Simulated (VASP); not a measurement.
# LiHF2 in VASP 6.6.1, single-point calculation

INCAR

```
NBANDS = 17
NSW = 0
LWAVE = .FALSE.
IVDW = 12
IBRION = -1
ISIF = 2
ENCUT = 520
NELM = 51
GGA = PE
PREC = Accurate
ISYM = 1
LCHARG = .FALSE.
ISMEAR = -4
LREAL = .FALSE.
SIGMA = 0.3
LASPH = .TRUE.
EDIFF = 1E-7
```

KPOINTS

```
KPOINTS created by Atomic Simulation Environment
0
Gamma
10 10 6
0 0 0
```

POSCAR

```
Li H  F
 1.0000000000000000
     2.5291183803999999   -1.4676188751000001   -0.2554675952000000
     2.5291183803999999    1.4676188751000001   -0.2554675952000000
    -2.9271925867999999    0.0000000000000000    4.6574027821000001
 Li  H   F
   1   1   2
Cartesian
  0.0000000000000000  0.0000000000000000 -0.0000000000000000
 -1.4635962933999997  0.0000000000000000  2.3287013910500001
 -1.3460240313582310  0.0000000000000000  3.4544340807305018
  3.4770682053582318  0.0000000000000001  0.6920335109694988
```

The recommended PBE PAW datasets give the neutral cell 18 valence electrons.

Command

```
mpirun -np 1 vasp_std
```

OSZICAR

```
N       E                     dE             d eps       ncg     rms          rms(c)
DAV:   1     0.804531238496E+02    0.80453E+02   -0.96152E+03  5904   0.106E+03
DAV:   2    -0.157128643410E+02   -0.96166E+02   -0.93911E+02  7644   0.251E+02
DAV:   3    -0.192628884731E+02   -0.35500E+01   -0.35330E+01  7266   0.436E+01
DAV:   4    -0.193447269609E+02   -0.81838E-01   -0.81791E-01  6826   0.717E+00
DAV:   5    -0.193468375795E+02   -0.21106E-02   -0.21105E-02  6890   0.948E-01    0.654E+00
DAV:   6    -0.182035860471E+02    0.11433E+01   -0.22955E+00  5988   0.136E+01    0.207E+00
DAV:   7    -0.181771873584E+02    0.26399E-01   -0.10272E-01  7505   0.279E+00    0.132E+00
DAV:   8    -0.181780405100E+02   -0.85315E-03   -0.42694E-02  6861   0.212E+00    0.163E-01
DAV:   9    -0.181791546193E+02   -0.11141E-02   -0.46734E-03  6726   0.565E-01    0.829E-02
DAV:  10    -0.181795223839E+02   -0.36776E-03   -0.29724E-04  6062   0.180E-01    0.240E-02
DAV:  11    -0.181795798058E+02   -0.57422E-04   -0.80486E-05  6374   0.742E-02    0.159E-02
DAV:  12    -0.181795880211E+02   -0.82153E-05   -0.15907E-05  6060   0.321E-02    0.485E-03
DAV:  13    -0.181795879195E+02    0.10154E-06   -0.82083E-07  8067   0.883E-03    0.118E-03
DAV:  14    -0.181795880354E+02   -0.11588E-06   -0.10957E-07  5641   0.306E-03    0.229E-04
DAV:  15    -0.181795880366E+02   -0.12044E-08   -0.51083E-09  3125   0.696E-04
   1 F= -.18556459E+02 E0= -.18556459E+02  d E =0.000000E+00
```

From OUTCAR

```
k-points           NKPTS =    172   k-points in BZ     NKDIM =    172   number of bands    NBANDS=     17

   NELECT =      18.0000    total number of electrons

   dimension x,y,z NGX =    24 NGY =   24 NGZ =   42
   dimension x,y,z NGXF=    48 NGYF=   48 NGZF=   84

  energy-cutoff  :      520.00
  volume of cell :       32.38
      direct lattice vectors                 reciprocal lattice vectors
     2.529118380 -1.467618875 -0.255467595     0.211099067 -0.340687905  0.132676441
     2.529118380  1.467618875 -0.255467595     0.211099067  0.340687905  0.132676441
    -2.927192587  0.000000000  4.657402782     0.023158388  0.000000000  0.229267064

 k-points in reciprocal lattice and weights: KPOINTS created by Atomic Simulation Env
   0.00000000  0.00000000  0.00000000       0.002
   0.10000000 -0.00000000  0.00000000       0.007
   0.20000000 -0.00000000  0.00000000       0.007
   0.30000000 -0.00000000  0.00000000       0.007
   0.40000000 -0.00000000  0.00000000       0.007
   0.50000000  0.00000000  0.00000000       0.003
   0.10000000  0.10000000  0.00000000       0.003
   0.20000000  0.10000000  0.00000000       0.007
   ...

 E-fermi :  -2.4353

 k-point     1 :       0.0000    0.0000    0.0000
  band No.  band energies     occupation
      1     -43.0640      2.00000
      2     -23.7591      2.00000
      3     -22.2425      2.00000
      4      -8.3962      2.00000
      5      -3.0037      2.00000
      6      -3.0022      2.00000
      7      -2.8393      2.00000
      8      -2.8020      2.00000
      9      -2.8019      2.00000
     10       5.8849      0.00000
     11      10.6558      0.00000
     12      14.8381      0.00000
     13      16.1070      0.00000
     14      17.8097      0.00000
     15      17.8183      0.00000
     16      21.5793      0.00000
     17      21.5818      0.00000

 k-point     2 :       0.1000   -0.0000    0.0000
  band No.  band energies     occupation
      1     -43.0611      2.00000
      2     -23.7230      2.00000
      3     -22.2388      2.00000
      4      -8.3191      2.00000
      5      -3.1994      2.00000
      6      -3.1229      2.00000
      7      -3.0772      2.00000
      8      -2.8199      2.00000
      9      -2.7541      2.00000
     10       6.2341      0.00000
     11      10.9248      0.00000
     12      14.7618      0.00000
     13      15.9748      0.00000
     14      17.6907      0.00000
     15      17.7535      0.00000
     16      19.3807      0.00000
     17      21.8494      0.00000

 k-point     3 :       0.2000   -0.0000    0.0000
  band No.  band energies     occupation
      1     -43.0534      2.00000
      2     -23.6201      2.00000
      3     -22.2350      2.00000
      4      -8.1003      2.00000
      5      -3.7503      2.00000
      6      -3.4992      2.00000
      7      -3.3445      2.00000
      8      -2.9802      2.00000
      9      -2.7169      2.00000
     10       7.1911      0.00000
     11      11.4899      0.00000
     12      14.5886      0.00000
     13      15.7994      0.00000
     14      16.8303      0.00000
     15      17.4255      0.00000
     16      17.6320      0.00000
     17      21.9638      0.00000

 ...

  Total       0.40877     0.40131     1.13935     0.00000     0.00000     0.07212
  in kB      20.22625    19.85717    56.37619     0.00000     0.00000     3.56841
  external pressure =       32.15 kB  Pullay stress =        0.00 kB

 POSITION                                       TOTAL-FORCE (eV/Angst)
 -----------------------------------------------------------------------------------
      0.00000      0.00000      0.00000         0.000000      0.000000      0.000000
     -1.46360      0.00000      2.32870         0.000000      0.000000      0.000000
     -1.34602      0.00000      3.45443         0.019316      0.000000      0.170497
      3.47707      0.00000      0.69203        -0.019316      0.000000     -0.170497
 -----------------------------------------------------------------------------------
    total drift:                                0.000000      0.000000      0.000000

  FREE ENERGIE OF THE ION-ELECTRON SYSTEM (eV)
  ---------------------------------------------------
  free  energy   TOTEN  =       -18.5564592512 eV

  energy  without entropy=      -18.5564592512  energy(sigma->0) =      -18.55645925
```

It converged. Results: gap between bands v and c on the k mesh 8.47 eV; least direct gap on the k mesh 8.69 eV; pressure 3.2 GPa; largest force 0.17 eV/Å. Band v is the last that the valence electrons fill when counted band by band, and c is the next.

On sound settings PBE gives a gap of 8.47 eV on its mesh and a pressure of 5.2 GPa for the intended cell.

The run took about 62 s on one core of a shared host (Intel Xeon Platinum 8488C) and held 0.22 GiB at most.
